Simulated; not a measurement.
# GeSe from r2SCAN to r2SCANh

```
Se Ge
1.0
    10.78541    0.00000    0.00000
     0.00000    3.81865    0.00000
     0.00000    0.00000    4.37609
Se Ge
4 4
Cartesian
  1.5801 2.8640 2.1775
  3.8126 0.9547 4.3656
  6.9728 2.8640 0.0105
  9.2054 0.9547 2.1985
  4.0876 2.8640 2.6751
  1.3051 0.9547 0.4871
  9.4803 2.8640 3.8890
  6.6978 0.9547 1.7010
```

First run. Method: r2SCAN, PAW datasets, plane waves to 500 eV, 3×7×6 Γ-centred mesh, gaussian occupations of width 0.060 eV. Spin: none.

Second run. Method: r2SCANh, PAW datasets, plane waves to 500 eV, 2×6×6 Γ-centred mesh, gaussian occupations of width 0.060 eV. Spin: none. Both are single points on the same atoms.

Problem. How do the results differ?

Solution. The two runs give:

```csv
quantity,r2SCAN,r2SCANh
gap over mesh and path (eV),0.84,1.25
pressure (GPa),2.1,1.7
formation energy (eV/atom),-0.185,-0.179
largest force (eV/Å),0.09,0.19
Bader charge of Se (e),-0.69,-0.72
Bader charge of Ge (e),+0.69,+0.72
```

The gap opens by 0.41 eV, as exact exchange removes part of the self-interaction that lifts the filled states.

Origin of the cell: a database entry at a slightly scaled volume.

Caveats: second run, the SCF threshold is loose for a stress; second run, the exchange threshold is loose for a stress; the cell is not relaxed; each run has its own k mesh, so differences hold the mesh's error too; formation energies are at zero smearing against the elements' usual phases under the same functional, gases as free molecules; pressure is positive in compression.

Of two timed runs behind this (inputs of 8 atoms), the shorter took 3.2 min of wall time and the longer 18 min, on 1 to 2 threads of AMD EPYC 9R45 (Zen 5), where recorded. Launch command of the longer: `dft run input.yaml --threads 2 --pin off --max-ram 5120MiB --backend cpu --events-out ev --progress --plain --runs-dir out`. Some hosts were shared with other jobs. The program was a development build.
